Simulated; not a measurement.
Ta under changes of volume

One of the cells (18.819 Å³/atom); the others are scaled copies at fixed shape and fractional positions:

```
Ta
1.0
     2.90037    0.00000    0.00000
    -1.45019    2.51180    0.00000
     0.00000    0.00000    5.16627
Ta
2
Direct
  0.33333 0.66667 0.25000
  0.66667 0.33333 0.75000
```

This isn't the form of Ta at room conditions, which is bcc.

```yaml
Program: an electronic-structure code
Functional: r2SCAN
Potentials_or_basis: all-electron LAPW, scalar-relativistic
Cutoff: 252 eV (chosen from the basis error)
Basis_error_allowed: 0.001 eV/atom
k_mesh: 11 × 11 × 5
Occupations: fermi-dirac, width 0.05 eV
Spin: no spin polarisation
```

```tsv
volume (Å³/atom)	energy over the lowest point (meV/atom)	pressure (GPa)
17.689	20.77	9.1
18.066	5.18	4.4
18.442	0.00	0.2
18.819	4.27	-3.6
19.195	?	?
19.571	37.77	-10.3
19.948	65.52	-13.2
```

Question: What does the run at 19.195 Å³/atom give?

Answer: Energy over the lowest point 17.13 meV/atom; pressure -7.1 GPa.

Worked out: A Birch-Murnaghan fit of order 3 (a polynomial in V^(-2/3)) to the other rows has its minimum at 18.45 Å³/atom with B0 = V·E''(V) = 196 GPa and B' = 3.7 at fixed shape and positions, which overstates the stiffness. It gives 17.13 meV/atom at 19.195 Å³/atom, against the run's 17.13, and -dE/dV = -7.2 GPa, against -7.1.

Energies are extrapolated to zero smearing.

The runs don't all hold the same shells in valence.

Timing: 7 timed runs behind this (r2SCAN single point; inputs of 2 atoms) took 96 s to 2.1 min of wall time each (median 1.8 min), on one thread of Intel Xeon at 2.5 GHz (Skylake/Cascade Lake). Launch command: `dft run input.yaml --threads 1 --pin off --max-ram 3072MiB --backend cpu --events-out ev --progress --plain --runs-dir out`. The hosts were shared, and the program was a development build.
